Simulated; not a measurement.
## Pa: settings compared

input.yaml:

```yaml
crystal:
  lattice:
    - [-1.989461, 1.989461, 1.641242]
    - [1.989461, -1.989461, 1.641242]
    - [1.989461, 1.989461, -1.641242]
  atoms:
    - { symbol: Pa, position: [0.0, 0.0, 0.0] }
  symmetry: { tolerance: 0.0003 }
kpoints:
  mp_grid: { grid: [7, 7, 7], shift: [0, 0, 0] }
magnetization:
  spin_polarized: false
scf:
  occupations: { method: fermi_dirac, width: 0.0211 }
hamiltonian:
  pseudopotentials: { kind: paw }
  xc: pbe
basis:
  ecutwfc: 420
output:
  forces: true
  stress: true
  eigenvalues: true
```

Run with:

```bash
dft run input.yaml --threads 1 --pin off --max-ram 2560MiB --backend cpu --events-out ev --progress --plain --runs-dir out
```

Origin of the cell: a database entry, scaled a little.

Output of this run (shortened):

```
SCF iter   1: F=—  HF=-13647.794339 eV  Δρ=1.06e-2  dr2=1.03e-2  defer=1
SCF iter   2: F=—  HF=-13647.797943 eV  Δρ=5.79e-3  dr2=2.69e-3  defer=59
SCF iter   3: F=—  HF=-13647.799944 eV  Δρ=1.11e-3  dr2=2.61e-4  defer=64
SCF iter   4: F=—  HF=-13647.799901 eV  Δρ=1.78e-4  dr2=4.24e-6  defer=64
SCF iter   5: F=—  HF=-13647.799902 eV  Δρ=2.52e-5  dr2=8.07e-8  defer=64
SCF iter   6: F=-13647.799902 eV  HF=-13647.799902 eV  Δρ=1.73e-6  dr2=4.33e-10
SCF 1 converged in 6 iterations: F = -13647.799902 eV  dr2 = 4.33e-10
SCF converged after 6 iterations
Free energy (F): -13647.799902 eV
Harris-Foulkes:  -13647.799902 eV  (|F-HF|=1.00e-10)
Internal energy: -13647.794066 eV  (E = F + TS)
E sigma→0 (E₀):  -13647.796984 eV
Entropy (-TS):   -0.005836 eV (-5.836 meV/atom)
Fermi energy:    19.334297 eV
--- Per-component energies (eV) ---
  E_band       = 51.201953
  E_kinetic    = 249.943233
  E_local      = -305.122448  (includes V_loc(G=0)·N_el)
  E_nonlocal   = 190.137263
  E_hartree    = 98.143938
  E_xc         = -235.754724
  E_vxc        = -179.391235  (∫ρ·V_xc dr)
  E_paw        = -12460.317178  (= ΣΔE_a)
  E_vpaw       = -100.652410  (= ΣTr[D̂ρ^β])
  E_aug_tail   = 0.000004  (compensation charges beyond the density's cutoff)
  E_ewald      = -1184.824154
  E_smearing   = -0.005836  (= −TS)
  Σ components = -13647.799902   (vs F -13647.799902, Δ=0.00e0)
--- Forces (eV/Å), atoms counted from 1 ---
  atom   1  Pa     0.000000     0.000000     0.000000
  max |Σ_I F_I| component: 0.0 eV/Å
--- Stress (GPa, compression-positive) ---
       -4.705895       0.000000       0.000000
        0.000000      -4.705895      -0.000000
        0.000000      -0.000000      -7.359122
  P = ⅓ Tr σ = -5.5903 GPa (-55.903 kbar)
```

The same input was run again with these changes:

1. `basis.ecutwfc` 420 → "300 eV"
2. `scf.occupations.width` 0.0211 → 0.3
3. `scf.initial_density.chi_scale` default → 0.0
4. `scf.mixing.algorithm` default → broyden; `scf.mixing.beta` default → 0.7

```csv
run,end,SCF iterations,P (GPa),max force component (eV/Å),gap on mesh (eV),moment (μB),ΔE(σ→0) (meV/atom)
base,converged,6,-5.59,0.000,none,–,0
1,converged,6,-5.69,0.000,none,–,29.64
2,converged,6,-1.88,0.000,–,–,-6.75
3,converged,7,-5.59,0.000,none,–,0.00
4,converged,6,-5.59,0.000,none,–,0.00
```

Energies are compared only where functional, datasets, charge and starting cell are the same.

Not properties of the system: run 1 (too coarse or loose: `basis.ecutwfc` = "300 eV"), run 2 (too coarse or loose: `scf.occupations.width` = 0.3).

Caveats of the base run: no moments, though an odd count or open d shells may carry them; no spin-orbit coupling, though heavy elements are present; the k mesh is coarse if the cell is a metal.

Run 1: the cutoff lies below the datasets' advice.
Run 2: wide smearing.

The base run took 0.55 s of wall time on 1 CPU thread(s) of a shared host, from the program's own first density.
